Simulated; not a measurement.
Method: DFT PBE, scalar-relativistic, plane waves, PAW. All cells share a 420 eV cutoff and Γ-centred k meshes spaced about 0.3 Å⁻¹ or finer (0.25 for metals, 2π included). No spin polarisation.

A is a structure of SnO₂ on record, a measured cell (COD). B is the lowest cell that a search over 23 trial structures found without seeing A, relaxed at this level.

A.

Space group P4_2/mnm (No. 136). a = 4.737 Å, b = 4.737 Å, c = 3.186 Å, α = 90.00°, β = 90.00°, γ = 90.00°
| atom | site | symmetry | x | y | z |
| --- | --- | --- | --- | --- | --- |
| Sn | 2a | m.mm | 0.0000 | 0.0000 | 0.0000 |
| O | 4f | m.2m | 0.3056 | 0.3056 | 0.0000 |

B.

Space group P4_2/mnm (No. 136). a = 4.827 Å, b = 4.827 Å, c = 3.238 Å, α = 90.00°, β = 90.00°, γ = 90.00°
| atom | site | symmetry | x | y | z |
| --- | --- | --- | --- | --- | --- |
| Sn | 2a | m.mm | 0.5000 | 0.5000 | 0.5000 |
| O | 4g | m.2m | 0.1935 | 0.1935 | 0.5000 |

Task: Relax A in the same way. Is it the structure of B, and which is lower?

Result: A relaxes into the same structure; its volume changes by 5.5 % to 12.58 Å³/atom. The two are level, and the search found it.

Some candidate types were left out of the draw beforehand, so a known form may be missing.

Cost: of two of the runs behind this (PBE cell relaxation; inputs of 6 atoms), the shorter took 22 s of wall time and the longer 29 s, on one thread of Arm Neoverse V1. Launch command: `dft run input.yaml --threads 1 --pin off --max-ram 2560MiB --backend cpu --events-out ev --progress --plain --runs-dir out`. The hosts were shared with other jobs. The program was a development build.
